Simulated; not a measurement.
**GeI2 (P-3m1), clamped-ion strain scan**

All numbers below come from DFT PBEsol, scalar-relativistic, plane waves, PAW. Cutoff 420 eV, Γ-centred 9×9×4 k-points, Gaussian smearing of 0.05 eV. No spin polarisation. Energies are free energies at this smearing, counted from the undisturbed cell; pressure is positive in compression.

Reference structure (as given, not relaxed at this level; it stands at 1.8 GPa, and it needn't be the usual structure):

```
CELL_PARAMETERS angstrom
4.13000 0.00000 0.00000
-2.06500 3.57668 0.00000
0.00000 0.00000 6.79000
ATOMIC_POSITIONS crystal
Ge 0.00000 0.00000 0.00000
I 0.33333 0.66667 0.25000
I 0.66667 0.33333 0.75000
```

The cell holds layers and no dispersion correction was added, so their binding is poorly described.

The cell is strained by ε times the Voigt pattern (0, 0, 1, 0, 0, 0) (xx, yy, zz, yz, xz, xy; engineering shear) with fractional coordinates fixed.

(ε, ΔE (meV/atom)): (-0.0200, 9.6), (-0.0150, 6.8), (-0.0100, 4.2), (-0.0050, 2.0), (0.0000, 0.0), (0.0050, -1.7), (0.0100, -3.2), (0.0150, -4.3), (0.0200, -5.3)

Time and hardware: 9 of the runs behind this (PBEsol single point; inputs of 3 atoms) needed 9.3 to 11 s of wall time each (median 9.5 s), on one thread (processor not recorded). Launch command: `dft run input.yaml --threads 1 --pin off --max-ram 1228MiB --backend cpu --events-out ev --progress --plain --runs-dir out`. The program was a development build.
